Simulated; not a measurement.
This input for CdS was spoiled on purpose:

```yaml
crystal:
  lattice:
    - [0.0, 2.9633540255, 2.9633540255]
    - [2.9633540255, 0.0, 2.9633540255]
    - [2.9633540255, 2.9633540255, 0.0]
  atoms:
    - { symbol: Cd, position: [0.0, 0.0, 0.0] }
    - { symbol: S, position: [0.75, 0.75, 0.75] }
basis:
  ecutwfc: 420
  ecutrho_ratio: 0
kpoints:
  mp_grid: { grid: [10, 10, 10] }
hamiltonian:
  xc: pbe
scf:
  occupations: { method: gaussian, width: 0.05 }
  max_iter: 75
output:
  forces: true
  stress: true
```

Launched as:
```sh
dft run input.yaml --threads 2 --pin off --max-ram 2662MiB --backend cpu --events-out ev --progress --plain --runs-dir out
```

**Question.** What is wrong with it?

**Answer.** A density cutoff under the waves'. Against the sound input: basis.ecutrho_ratio: 4 → 0 (the cap on iterations is only a precaution).

What the program printed:

```
Error: invalid value for `basis.ecutrho_ratio`: must be in [1, 1024]; got 0
```

The input was refused before any iteration. Run time: 0.03 s on 2 threads of AMD EPYC 9R45 96-Core Processor (Zen 5), on a shared host, peak memory 0.09 GiB. The run before the change (PBE, 420 eV, 10×10×10 mesh) gave:

| run | P (GPa) | gap on the mesh (eV) | cell moment (μB) | largest force component (eV/Å) |
| --- | --- | --- | --- | --- |
| sound | 0.0 | 1.04 | – | 0.000 |

The chain of runs began from a cell as deposited in COD, expanded in volume. Of that entry: the entry's cell lengths or inner coordinates differ somewhat from later room-temperature determinations.

Of that run: Kohn–Sham gaps of semilocal functionals lie under measured ones, often by a third or more.
